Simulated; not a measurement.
GaN under changes of volume

One of the cells (11.310 Å³/atom); the others are scaled copies at fixed shape and fractional positions:

```
CELL_PARAMETERS angstrom
3.18000 0.00000 0.00000
-1.59000 2.75396 0.00000
0.00000 0.00000 5.16600
ATOMIC_POSITIONS crystal
Ga 0.66667 0.33333 0.50000
Ga 0.33333 0.66667 0.00000
N 0.66667 0.33333 0.87500
N 0.33333 0.66667 0.37500
```

| Property | Result |
| --- | --- |
| Program | unnamed code |
| Functional | r2SCAN |
| Potentials or basis | all-electron LAPW, scalar-relativistic |
| Cutoff | 395 eV (chosen from the basis error) |
| Basis error allowed | 0.002 eV/atom |
| k mesh | 10 × 10 × 5 |
| Occupations | fermi-dirac, width 0.05 eV |
| Spin | no spin polarisation |

| volume (Å³/atom) | energy over the lowest point (meV/atom) | pressure (GPa) | gap on the mesh (eV) | largest force (eV/Å) |
| --- | --- | --- | --- | --- |
| 10.632 | 33.55 | 15.4 | 2.84 | 0.161 |
| 10.858 | ? | ? | ? | ? |
| 11.084 | 4.61 | 5.4 | 2.54 | 0.148 |
| 11.310 | 0.00 | 1.2 | 2.40 | 0.142 |
| 11.537 | 1.06 | -2.6 | 2.26 | 0.136 |
| 11.763 | 7.26 | -6.1 | 2.13 | 0.130 |
| 11.989 | 18.06 | -9.2 | 1.99 | 0.125 |

Question: What does the run at 10.858 Å³/atom give?

Answer: Energy over the lowest point 15.57 meV/atom; pressure 10.2 GPa; gap on the mesh 2.69 eV; largest force 0.154 eV/Å.

Worked out: A Birch-Murnaghan fit of order 3 (a polynomial in V^(-2/3)) to the other rows has its minimum at 11.38 Å³/atom with B0 = V·E''(V) = 196 GPa and B' = 4.3 at fixed shape and positions, which overstates the stiffness. It gives 15.57 meV/atom at 10.858 Å³/atom, against the run's 15.57, and -dE/dV = 10.2 GPa, against 10.2. A straight line through the other rows of the gap, of slope -7.04 eV per unit of ln V (its deformation potential), gives 2.69 eV, against the run's 2.69.

Energies are extrapolated to zero smearing.

Spin-orbit coupling on Ga is left out.

Timing: 7 timed runs behind this (r2SCAN single point; inputs of 4 atoms) took 25 to 28 s of wall time each (median 27 s), on 2 threads of Arm Neoverse V2. Launch command: `dft run input.yaml --threads 2 --pin off --max-ram 6144MiB --backend cpu --events-out ev --progress --plain --runs-dir out`. The hosts were shared with other jobs. The program was a development build.
